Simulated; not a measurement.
The system is CuPd.

```xyz
2
Lattice="1.3546 0.7821 4.2190 -1.3546 0.7821 4.2190 0.0000 -1.5641 4.2190" Properties=species:S:1:pos:R:3 pbc="T T T"
Pd    0.0000    0.0000    6.3284
Cu    0.0000    0.0000    0.0000
```

The cell comes from a database or a generator and needn't be the stable form of this composition.

| Item | Value |
| --- | --- |
| Program | unnamed code |
| Task | relaxation of cell and atoms |
| Functional | PBEsol |
| Potentials or basis | all-electron LAPW, scalar-relativistic |
| Basis error allowed | 0.001 eV/atom |
| k mesh | 11 × 11 × 11 |
| Occupations | fermi-dirac, width 0.05 eV |
| Spin | no spin polarisation |

At the start: volume 13.41 Å³/atom.

**Question.** How do energy, volume and symmetry change on relaxing?

**Answer.** Over 4 steps the energy falls by 4.2 meV/atom and the volume is 13.10 Å³/atom (-2.3 %); space group R-3m (No. 166, to 0.05 Å).

Step by step:
```csv
step,energy change (eV),largest force (eV/Å),volume (Å³)
1,0.0000,0.0000,26.82
2,-0.0083,0.0000,26.15
3,-0.0083,0.0000,26.20
4,-0.0083,0.0000,26.20
```

Final structure:
```
Pd Cu
1.0
     1.34126    0.77437    4.20487
    -1.34126    0.77437    4.20487
     0.00000   -1.54875    4.20487
Pd Cu
1 1
Direct
  0.50000 0.50000 0.50000
  0.00000 0.00000 0.00000
```

Timing: the PBEsol cell relaxation behind this (2 atoms in its input) took 3.9 min (wall time) on one thread of Intel Xeon at 2.5 GHz (Skylake/Cascade Lake), with a peak memory of 0.68 GiB. Command: `dft run input.yaml --threads 1 --pin off --max-ram 3072MiB --backend cpu --events-out ev --progress --plain --runs-dir out`. The host was shared, and the program was a development build.
